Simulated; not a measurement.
# BaSi2: what symmetry allows forces and stress to be

```xyz
3
Lattice="3.9775 0.0000 0.0000 -1.9887 3.4446 0.0000 0.0000 0.0000 5.5582" Properties=species:S:1:pos:R:3 pbc="T T T"
Ba    0.0000    0.0000    0.0000
Si    0.0000    2.2964    2.5289
Si    1.9887    1.1482    3.0294
```

Level of theory: DFT PBE, scalar-relativistic, plane waves, PAW.

Cutoff 420 eV; k points 12×12×8 on the computed 3-atom cell (Γ-centred); Gaussian smearing, width 0.10 eV; no spin polarisation.

This distorted cell has space group P-3m1, with 12 operations.

Question: Without a calculation: in which directions can each atom feel a force?

Answer: A force must be left unchanged by every operation that keeps its atom in place, so it lies in the space that those operations leave fixed. Atoms that the group maps onto each other feel forces of one size.
| atom | site symmetry | operations at the site | equivalent to atom | allowed force (Cartesian) |
| --- | --- | --- | --- | --- |
| Ba1 | -3m. | 12 | 1 | none |
| Si2 | 3m. | 6 | 2 | along (0.00, 0.00, 1.00) |
| Si3 | 3m. | 6 | 2 | along (0.00, 0.00, 1.00) |

That leaves 1 independent force component of 9. A relaxation in this cell that keeps the symmetry moves the atoms in these directions alone.

Question: And the stress tensor?

Answer: It must be invariant under the point group, which leaves 2 independent components: yz, xz, xy vanish; xx = yy.

Question: Do the computed values obey this?

Answer: Yes. Forces (eV/Å):
```
Ba1  0.000  0.000  0.000
Si2  0.000  0.000 -0.475
Si3  0.000  0.000  0.475
```

Stress (GPa, compression positive, xx yy zz yz xz xy): 2.99 2.99 -3.47 0.00 0.00 0.00. The program imposes the same operations on density, forces and stress, so this confirms the analysis and is no independent test of the calculation.

Timing: the PBE single point behind this (3 atoms in its input) took 8.7 s of wall time on one thread (processor not recorded). The program was a development build.
